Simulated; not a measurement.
# TiGa: convergence with k mesh

Input of the first run (k mesh 3 × 3 × 2); the others differ in this setting and in those tied to it:

The input input.yaml:

```yaml
crystal:
  lattice:
    - [2.7959607906, 0.0, 0.0]
    - [0.0, 2.7959607906, 0.0]
    - [0.0, 0.0, 3.95288802]
  atoms:
    - { symbol: Ga, position: [0.0, 0.0, 0.0] }
    - { symbol: Ti, position: [0.5, 0.5, 0.5] }
hamiltonian:
  xc: pbe
  pseudopotentials: { kind: nc }
kpoints:
  mp_grid: { grid: [3, 3, 2] }
scf:
  occupations: { method: fermi_dirac, width: 0.05 }
output:
  forces: true
  stress: true
  eigenvalues: true
```

Potentials or basis: NC.

Command:

```console
$ dft run input.yaml --threads 2 --pin off --max-ram 5632MiB --backend cpu --events-out ev --progress --plain --runs-dir out
```

The cell comes from a database or a generator and needn't be the stable form of this composition.

Hardware: 2 threads of Intel(R) Xeon(R) Processor @ 2.50GHz (Skylake/Cascade Lake) (shared host).

Question: The values tried are 3 × 3 × 2, 4 × 4 × 3, 5 × 5 × 3, 5 × 5 × 4, 7 × 7 × 5, 9 × 9 × 6, 11 × 11 × 8, 13 × 13 × 9, 15 × 15 × 11, loosest first. From which on does the pressure stay within 0.1 GPa of the tightest run that finished?

Answer: From 13 × 13 × 9 on.

```
      k mesh  energy less the tightest run, at zero smearing (meV/atom)  pressure (GPa)  SCF cycles  CPU time (s)  peak memory (GiB)
   3 × 3 × 2                                                      49.38            0.99          11           2.2               0.27
   4 × 4 × 3                                                      40.18            2.21           8           2.8               0.29
   5 × 5 × 3                                                      29.06            2.64           8           3.1               0.28
   5 × 5 × 4                                                      29.91            2.55           8           3.8                0.3
   7 × 7 × 5                                                       8.38            2.56           8           6.8               0.33
   9 × 9 × 6                                                       0.17            2.44           8            11               0.36
 11 × 11 × 8                                                      -2.23            2.37           8            23               0.41
 13 × 13 × 9                                                       1.87            2.44           8            26               0.45
15 × 15 × 11                                                       0.00            2.53           8            39               0.54
```

Not settled before the last step: the energy (to 1 meV/atom). Meshes of other sizes hit other points, so gaps and Fermi surfaces needn't settle smoothly. The tightest run that finished is the yardstick and may itself not be fully converged.
